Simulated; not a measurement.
**NbRh: the effect of target pressure**

The system is NbRh.

```
Rh Nb
1.0
     4.51000    0.00000    0.00000
     0.00000    2.81300    0.00000
     0.00000    0.00000    4.80800
Rh Nb
2 2
Direct
  0.75000 0.50000 0.32800
  0.25000 0.50000 0.67200
  0.75000 0.00000 0.81800
  0.25000 0.00000 0.18200
```

Alike in all runs:

- Program: an electronic-structure code
- Task: relaxation of cell and atoms
- Functional: PBEsol
- Potentials or basis: built-in PAW
- Cutoff: 420 eV (not typed: the program's choice for these potentials)
- k mesh: 6 × 9 × 6
- Occupations: fermi-dirac, width 0.05 eV
- Spin: no spin polarisation

Each run relaxes the cell or the atoms first.

```tsv
target pressure	relaxed volume (Å³/atom)
0 GPa	15.40
2 GPa	15.27
5 GPa	?
10 GPa	14.81
20 GPa	14.33
30 GPa	13.91
```

Problem. What does the run with target pressure 5 GPa give?

Solution. Relaxed volume 15.09 Å³/atom.

Worked out: In Murnaghan's law V^(-B') rises as a straight line in P. The other rows fit best with B' = 4.1, V0 = 15.40 Å³/atom and B0 = 238 GPa, which gives 15.09 Å³/atom at 5 GPa, against the run's 15.09.

Caveats: the plane-wave basis is chosen anew once the cell has moved, so the energies of steps on either side of that aren't comparable; the PAW data sets come from PBE, with cores solved anew for the run's functional, which leaves a small shift of forces and pressure.

Time and hardware: 6 timed runs behind this (PBEsol cell relaxation; inputs of 4 atoms) took 27 to 35 s of wall time each (median 32 s), on 2 threads of Arm Neoverse V2. Launch command: `dft run input.yaml --threads 2 --pin off --max-ram 5632MiB --backend cpu --events-out ev --progress --plain --runs-dir out`. The hosts were shared, and the program was a development build.
